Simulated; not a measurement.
AlRh: how the free axis answers a strain

AlRh, Pm-3m, a = 2.972 Å. The structure is a Materials Project entry; whether it is the stable form wasn't checked. The program: PBEsol, PAW, 420 eV, Γ-centred 14×14×14 mesh on 2 atoms, Gaussian smearing 0.10 eV; no spin polarisation. Series: biaxial strain in the a-b plane, c and atoms relaxed; x is the strain in per cent. y is the change of c in per cent of 2.972 Å.

| x (%) | y (%) |
| --- | --- |
| -4.5 | ? |
| -3.0 | 4.29 |
| -1.5 | 1.58 |
| 0.0 | 0.00 |
| 1.5 | -1.10 |
| 3.0 | -2.10 |
| 4.5 | -3.01 |

Q: Fit y = c1 x + c2 x² to the other rows, say what c1 measures, and predict the missing y.

A: Least squares on the rows shown. y = −1.069 x + 0.09832 x². With no stress along c, c1 = −2C12/C11 = -1.069. With a term in x³ added, the coefficient of x becomes -0.9000, 16 % less, which shows how far this figure hangs on the form. At x = -4.5 the fit asked for gives 6.80 %. The run gave 6.46 %, so the fit is 0.34 % too high, within twice the rms miss on the fitted rows (0.23 %).

Wall time of the runs with 2 atoms in the input, where recorded: PBEsol single point, 2 s; PBEsol cell relaxation (6 runs), 13 to 19 s each. They ran on one thread (processor not recorded). Each time covers all that its run computed. The program was a development build.
